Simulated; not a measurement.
BeSO$_{4}$: levels along high-symmetry lines

```yaml
crystal:
  lattice:
    - [-2.24500, 2.24500, 3.45000]
    - [2.24500, -2.24500, 3.45000]
    - [2.24500, 2.24500, -3.45000]
  atoms:
    - { symbol: Be, position: [0.75000, 0.25000, 0.50000] }
    - { symbol: S, position: [0.00000, 0.00000, 0.00000] }
    - { symbol: O, position: [0.36400, 0.00200, 0.10600] }
    - { symbol: O, position: [0.99800, 0.10400, 0.36200] }
    - { symbol: O, position: [0.89600, 0.25800, 0.89400] }
    - { symbol: O, position: [0.74200, 0.63600, 0.63800] }
```

Atoms are numbered in the order listed.

The cell comes from COD entry 1528540, which wasn't checked; take it as a given geometry.

Level of theory: DFT, PBE, all-electron LAPW, scalar-relativistic.

Settings: a Γ-centred 7×7×8 k mesh, Fermi–Dirac smearing of 0.03 eV, basis error target 1 meV/atom, no spin polarisation; this mesh doesn't keep the crystal's whole symmetry, which leaves small spurious terms.

Points in fractions of the reciprocal vectors of this cell: Γ (0, 0, 0), X (0, 0, 0.5), P (0.25, 0.25, 0.25), N (0, 0.5, 0), M (0.5, 0.5, -0.5), S (0.356, 0.644, -0.356), S0 (-0.356, 0.356, 0.356). The path joins them by straight lines in the order Γ–X–P–N–Γ–M–S–S0–Γ; legs that retrace an earlier one aren't tabulated. Energies are in eV from the top of the valence band.

(1) List the levels at S between -8 and 6 eV.

(2) List the levels at P between -8 and 6 eV.

(3) List the levels at Γ between -8 and 6 eV.

(4) What is the band gap?

Answers

(1) -7.16, -6.35, -6.02, -3.54, -3.01, -2.70, -2.31, -1.84, -1.00, -0.17, -0.08.

(2) -7.46, -6.40, -5.98, -3.24, -3.11, -2.37, -2.27, -1.56, -0.48, -0.44, -0.11.

(3) -6.96 (×2), -6.42, -3.07, -2.54, -1.60 (×2), -1.48, -1.13, -0.17 (×2).

(4) 6.93 eV, indirect from M (0.5, 0.5, -0.5) to Γ.

Time and hardware: the run behind this (6 atoms in its input) took 7.9 min of wall time on 2 threads (processor not recorded). The program was a development build.
